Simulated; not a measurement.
## ZrIn: strain energy, fitted

ZrIn, P4/mmm, a = 3.159 Å, c = 4.448 Å. The structure is a Materials Project entry; whether it is the stable form wasn't checked. The program: PBE, PAW, 420 eV, Γ-centred 14×14×10 mesh on 2 atoms, Gaussian smearing 0.10 eV; no spin polarisation. Series: uniaxial strain along a, with b, c and atoms relaxed; x is the strain in per cent. y is the free energy over the unstrained cell, V0 = 22.202 Å³/atom.

```
x (%) y (meV/atom)
 -3.0             ?
 -2.0          3.35
 -1.0          0.81
  0.0          0.00
  1.0          0.71
  2.0          2.63
  3.0          5.58
```

Problem. Fit y = c2 x² + c3 x³ to the other rows, turn c2 into a modulus, and predict the missing energy.

Solution. Least squares on the rows shown. y = 0.7501 x² − 0.04362 x³. In eV per unit strain² c2 is 7.501; this is Young's modulus along the axis (E = ½ Y V0 ε²): 2 × 7.501 × 160.2 / (22.202) = 108 GPa. At x = -3.0 the fit asked for gives 7.93 meV/atom. The run gave 7.74 meV/atom, so the fit is 0.19 meV/atom too high, 2.5 % of the span of the series, against an rms of 0.01 meV/atom on the fitted rows. The row lies outside the fitted range. With a term in x⁴ added, a fit to the same known rows predicts 7.99 meV/atom, further off still.

Wall time of the runs with 2 atoms in the input, where recorded: PBE single point, 8 s; PBE cell relaxation (6 runs), 82 to 96 s each. They ran on one thread (processor not recorded). Each time covers all that its run computed. The program was a development build.
